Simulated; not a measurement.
A plane-wave DFT run (scalar-relativistic PAW potentials unless the input names others): input and command.

```yaml
crystal:
  lattice:
    - [-2.7089149312, -2.7089149312, 5.268822802]
    - [-2.7089149312, -2.7089149312, -5.268822802]
    - [5.4178298623, -5.4178298623, 0.0]
  atoms:
    - { symbol: Cd, position: [0.5053378637, 0.5238077735, 0.4715448832] }
    - { symbol: Zn, position: [0.9839565507, 0.9918934051, 1.0181385175] }
    - { symbol: Zn, position: [0.9907547214, 0.495372336, 0.751579501] }
    - { symbol: Si, position: [0.0114629034, 0.0051953022, 0.5037795288] }
    - { symbol: Si, position: [0.4940542192, 0.4859410838, 0.0010970937] }
    - { symbol: Si, position: [0.5040445023, 0.9878987231, 0.7583144561] }
    - { symbol: Si, position: [1.0108444386, 0.4973256594, 0.2431345624] }
    - { symbol: P, position: [0.3750558708, 0.1165835147, 0.5243320293] }
    - { symbol: P, position: [0.8591515085, 0.6084565457, 0.0097605916] }
    - { symbol: P, position: [0.9108497587, 0.6399339259, 0.4858242034] }
    - { symbol: P, position: [0.3702066079, 0.1155893668, 0.9912220009] }
    - { symbol: P, position: [0.8719104972, 0.1344690713, 0.2733437665] }
    - { symbol: P, position: [0.374777741, 0.622625213, 0.7632929965] }
    - { symbol: P, position: [0.8706180812, 0.1105701351, 0.7502209373] }
    - { symbol: P, position: [0.3669747352, 0.6643379444, 0.2044149319] }
basis:
  ecutwfc: 420
  xc_grid: 2
kpoints:
  mp_grid: { grid: [2, 2, 2], shift: [0.5, 0.5, 0.5] }
hamiltonian:
  xc: pbe
scf:
  occupations: { method: gaussian, width: 0.02 }
  max_iter: 100
output:
  forces: true
  eigenvalues: true
accuracy: 2.5
```

```bash
dft run input.yaml --threads 4 --pin off --max-ram 8192MiB --backend cpu --events-out ev --progress --plain --runs-dir out
```

What is wrong with this input?

The program refuses it, because of a value of the wrong type (accuracy: not typed → 2.5). Without that key it is accepted.

Abridged log:
```
Error: YAML parse error: error: line 35 column 1: unknown variant `2.5`, expected one of low, medium, high
  --> <input>:35:1
   |
33 |   forces: true
34 |   eigenvalues: true
35 | accuracy: 2.5
   | ^ unknown variant `2.5`, expected one of low, medium, high
```